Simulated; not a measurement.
# CrB2

Method: r²SCAN, scalar-relativistic; collinear spin; PAW, 500 eV, 14×14×12 k-mesh, Gaussian smearing of 0.05 eV. The datasets are the program's generated set soft_2.

```yaml
crystal:
  lattice:
    - [2.98159, 0.00000, 0.00000]
    - [-1.49080, 2.58213, 0.00000]
    - [0.00000, 0.00000, 3.05451]
  atoms:
    - { symbol: Cr, position: [0.00000, 0.00000, 0.00000] }
    - { symbol: B, position: [0.33333, 0.66667, 0.50000] }
    - { symbol: B, position: [0.66667, 0.33333, 0.50000] }
```

The chain of runs began from a cell as deposited in COD, expanded in volume.

The geometry is fixed. Moments are started on Cr in several ways. q is the propagation vector of an order in a doubled cell, in units of this cell's reciprocal vectors; doubled cells take an equivalent mesh or are counted from a ferromagnetic run in the same cell, unless said otherwise. Energies count from the first row, the state in which the cell was relaxed.

The starts:
- ferromagnetic
- no spin polarisation
- antiparallel, q = (0, 0, 1/2)
- antiparallel, q = (0, 1/2, 0)
- antiparallel, q = (0, 1/2, 1/2)
- small parallel moments

(1) Which start ends lowest, and how far above it lies the solution without spin polarisation?

Answer:

(1) Lowest: antiparallel, q = (0, 1/2, 0). Without spin polarisation the energy is 153 meV/atom higher.

```json
{"start": "ferromagnetic", "largest typed moment (μB)": "2.24", "ΔE (meV/atom)": "0.0", "gap on the mesh (eV)": "metal", "P (GPa)": "-0.1", "final spin moments (μB)": "Cr 1.99"}
{"start": "no spin polarisation", "largest typed moment (μB)": "0.00", "ΔE (meV/atom)": "146.7", "gap on the mesh (eV)": "metal", "P (GPa)": "-14.0", "final spin moments (μB)": "none"}
{"start": "antiparallel, q = (0, 0, 1/2)", "largest typed moment (μB)": "2.00", "ΔE (meV/atom)": "2.1", "gap on the mesh (eV)": "metal", "P (GPa)": "2.5", "final spin moments (μB)": "Cr 2.13, -2.13"}
{"start": "antiparallel, q = (0, 1/2, 0)", "largest typed moment (μB)": "2.00", "ΔE (meV/atom)": "-6.2", "gap on the mesh (eV)": "metal", "P (GPa)": "-1.3", "final spin moments (μB)": "Cr 1.91, -1.91"}
{"start": "antiparallel, q = (0, 1/2, 1/2)", "largest typed moment (μB)": "2.00", "ΔE (meV/atom)": "6.8", "gap on the mesh (eV)": "metal", "P (GPa)": "-0.4", "final spin moments (μB)": "Cr 1.96, -1.96"}
{"start": "small parallel moments", "largest typed moment (μB)": "0.50", "ΔE (meV/atom)": "0.0", "gap on the mesh (eV)": "metal", "P (GPa)": "-0.1", "final spin moments (μB)": "Cr 1.99"}
```

The atoms aren't at rest in: antiparallel, q = (0, 1/2, 0) (forces up to 0.15 eV/Å); antiparallel, q = (0, 1/2, 1/2) (forces up to 0.09 eV/Å), so relaxing would lower these rows.

The cell was relaxed in the state of the first row, and its shape doesn't suit: antiparallel, q = (0, 0, 1/2) (uneven stress of 6.6 GPa); antiparallel, q = (0, 1/2, 0) (uneven stress of 5.5 GPa); antiparallel, q = (0, 1/2, 1/2) (uneven stress of 5.6 GPa).

r²SCAN tends to overstate moments and magnetic energies in metals.

Without spin polarisation the pressure is 12.7 GPa lower than in the lowest state, so the magnetic solution wants the larger cell.

Only orders that fit these small cells were tried, so the real crystal's order may be another.

Site moments are of spin, integrated over atomic spheres.

Time and hardware: 7 of the runs behind this (inputs of 3 to 6 atoms) needed 2.2 s to 2 min of wall time each (median 21 s), on 4 threads of Arm Neoverse V1. For example: r2SCAN single point (5 runs, 3 to 6 atoms), 2.2 to 84 s each; r2SCAN fixed-volume relaxation (3 atoms), 21 s. Launch command: `dft run input.yaml --threads 4 --pin off --max-ram 7168MiB --backend cpu --events-out ev --progress --plain --runs-dir out`. This isn't a like-for-like benchmark. The hosts were shared, and the program was a development build.
